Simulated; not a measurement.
Crystal: CuO.

```
CELL_PARAMETERS angstrom
2.87950 0.00000 0.00000
0.03907 2.87928 0.00000
0.01750 0.01724 5.17634
ATOMIC_POSITIONS crystal
Cu 0.00000 0.50000 0.00000
Cu 0.50000 0.00000 0.50000
O 0.99842 0.00167 0.74989
O 0.00158 0.99833 0.25011
```

The cell comes from a database or a generator and needn't be the stable form of this composition.

| Item | Value |
| --- | --- |
| Program | unnamed code |
| Task | relaxation of cell and atoms |
| Functional | PBEsol |
| Potentials or basis | all-electron LAPW, scalar-relativistic |
| Basis error allowed | 0.002 eV/atom |
| k mesh | 7 × 7 × 4 |
| Occupations | fermi-dirac, width 0.05 eV |
| Spin | no spin polarisation |

At the start: volume 10.73 Å³/atom.

Task: Where does the relaxation end?

Result: Over 6 steps the energy falls by 2.3 meV/atom and the volume is 10.66 Å³/atom (-0.6 %); space group P4_2/mmc (No. 131, to 0.05 Å).

Step by step:
```
step  energy change (eV)  largest force (eV/Å)  volume (Å³)
   1              0.0000                0.0134        42.92
   2             -0.0067                0.0098        42.82
   3             -0.0089                0.0040        42.63
   4             -0.0089                0.0027        42.65
   5             -0.0090                0.0004        42.65
   6             -0.0091                0.0003        42.65
```

Final structure:
```cif
data_structure
_symmetry_space_group_name_H-M 'P 1'
_symmetry_Int_Tables_number 1
_cell_length_a 2.8934
_cell_length_b 2.8934
_cell_length_c 5.0944
_cell_angle_alpha 89.975
_cell_angle_beta 89.975
_cell_angle_gamma 89.859
_cell_volume 42.65
loop_
_atom_site_label
_atom_site_type_symbol
_atom_site_fract_x
_atom_site_fract_y
_atom_site_fract_z
_atom_site_occupancy
Cu1 Cu 0.00000 0.50000 0.00000 1
Cu2 Cu 0.50000 0.00000 0.50000 1
O1 O 0.99983 0.00018 0.75000 1
O2 O 0.00017 0.99982 0.25000 1
```

Caveat: the k mesh is thin for a metal, which can move the energy by tens of meV per atom; the run has no spin polarisation.

Time and hardware: the PBEsol cell relaxation behind this (4 atoms in its input) took 1.9 min (wall time) on 2 threads of Arm Neoverse V1, with a peak memory of 0.78 GiB. Launch command: `dft run input.yaml --threads 2 --pin off --max-ram 6144MiB --backend cpu --events-out ev --progress --plain --runs-dir out`. The host was shared, and the program was a development build.
